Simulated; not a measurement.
A run of the program:

File input.yaml:

```yaml
crystal:
  lattice:
    - [2.1126617058, 1.2197458045, 3.4519162518]
    - [-2.1126617058, 1.2197458045, 3.4519162518]
    - [0.0, -2.4394916091, 3.4519162518]
  atoms:
    - { symbol: Pb, position: [0.98056578, 0.98056578, 0.98056578] }
    - { symbol: S, position: [0.47503555, 0.47503555, 0.47503555] }
kpoints:
  mp_grid: { grid: [8, 8, 8] }
  band_path:
    path:
      - [0.0, 0.0, 0.0]
      - [0.5, 0.0, 0.0]
      - [0.5, 0.2499056766, -0.2499056766]
    npoints: 8
scf:
  occupations: { method: fermi_dirac, width: 0.05 }
hamiltonian:
  xc: r2scan
  pseudopotentials: { kind: all_electron, lapw: { basis_error: 0.001 } }
output:
  forces: true
  stress: true
  eigenvalues: true
```

Potentials or basis: all-electron LAPW, scalar-relativistic.

Launch:

```sh
$ dft run input.yaml --threads 1 --pin off --max-ram 3072MiB --backend cpu --events-out ev --progress --plain --runs-dir out
```

Hardware: 1 thread of Arm Neoverse V1, on a shared host.

Estimate the wall time of this run.

Run time: 37 s on 1 thread of Arm Neoverse V1 (shared host), peak memory 0.39 GiB. Counts: scf iterations 8, plane waves 283, k points 65, bands 30.
